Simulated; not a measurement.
A plane-wave DFT run (scalar-relativistic PAW potentials unless the input names others): input and command.

```yaml
crystal:
  lattice:
    - [3.3535624637, 0.1303582, 0.1303582]
    - [0.1303582, 3.3535624637, -0.1303582]
    - [0.1303582, -0.1303582, 3.3535624637]
  atoms:
    - { symbol: K, position: [0.0, 0.0, 0.0], spin: 2.0 }
    - { symbol: F, position: [0.5, 0.5, 0.5] }
basis:
  ecutwfc: 420
kpoints:
  mp_grid: { grid: [8, 8, 8] }
hamiltonian:
  xc: pbe
scf:
  occupations: { method: gaussian, width: 0.02 }
  max_iter: 100
output:
  forces: true
  eigenvalues: true
  stress: true
```

```bash
dft run input.yaml --threads 1 --pin off --max-ram 1331MiB --backend cpu --events-out ev --progress --plain --runs-dir out
```

**Question.** What will the program do with this input?

**Answer.** The program refuses it, because of a moment without spin polarisation (crystal.atoms[0].spin: not typed → 2.0). Without that key it is accepted.

Abridged log:
```
Error: inconsistent input (magnetization.spin_polarized): false but per-atom `spin:`, `per_species`, `initial_magnetization`, `magnetic_field`, or `spin_locking` is set
```